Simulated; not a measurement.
GeSe:

```
Se Ge
1.0
     0.00000    2.80845    2.80845
     2.80845    0.00000    2.80845
     2.80845    2.80845    0.00000
Se Ge
1 1
Cartesian
  2.8085 2.8085 2.8085
  0.0000 0.0000 0.0000
```

Measurements of this composition are mostly on another form, of space group No. 62.

| Property | Result |
| --- | --- |
| Program | unnamed code |
| Task | relaxation of cell and atoms |
| Functional | PBEsol |
| Potentials or basis | all-electron LAPW, scalar-relativistic |
| Basis error allowed | 0.001 eV/atom |
| k mesh | 6 × 6 × 6 |
| Occupations | fermi-dirac, width 0.05 eV |
| Spin | no spin polarisation |

At the start: volume 22.15 Å³/atom.

Problem. How do energy, volume and symmetry change on relaxing?

Solution. Over 5 steps the energy falls by 4.6 meV/atom and the volume is 21.45 Å³/atom (-3.2 %); space group Fm-3m (No. 225, to 0.05 Å).

Step by step:
| step | energy change (eV) | largest force (eV/Å) | volume (Å³) |
| --- | --- | --- | --- |
| 1 | 0.0000 | 0.0000 | 44.30 |
| 2 | -0.0050 | 0.0000 | 42.01 |
| 3 | -0.0091 | 0.0000 | 42.96 |
| 4 | -0.0092 | 0.0000 | 42.90 |
| 5 | -0.0092 | 0.0000 | 42.90 |

Final structure:
```cif
data_structure
_symmetry_space_group_name_H-M 'P 1'
_symmetry_Int_Tables_number 1
_cell_length_a 3.9295
_cell_length_b 3.9295
_cell_length_c 3.9295
_cell_angle_alpha 60.000
_cell_angle_beta 60.000
_cell_angle_gamma 60.000
_cell_volume 42.90
loop_
_atom_site_label
_atom_site_type_symbol
_atom_site_fract_x
_atom_site_fract_y
_atom_site_fract_z
_atom_site_occupancy
Se1 Se 0.50000 0.50000 0.50000 1
Ge1 Ge 0.00000 0.00000 0.00000 1
```

Time and hardware: the PBEsol cell relaxation behind this (2 atoms in its input) took 16 s of wall time on one thread of Arm Neoverse V1, with a peak memory of 0.26 GiB. Command: `dft run input.yaml --threads 1 --pin off --max-ram 3072MiB --backend cpu --events-out ev --progress --plain --runs-dir out`. The host was shared, so the time is rough. The program was a development build.
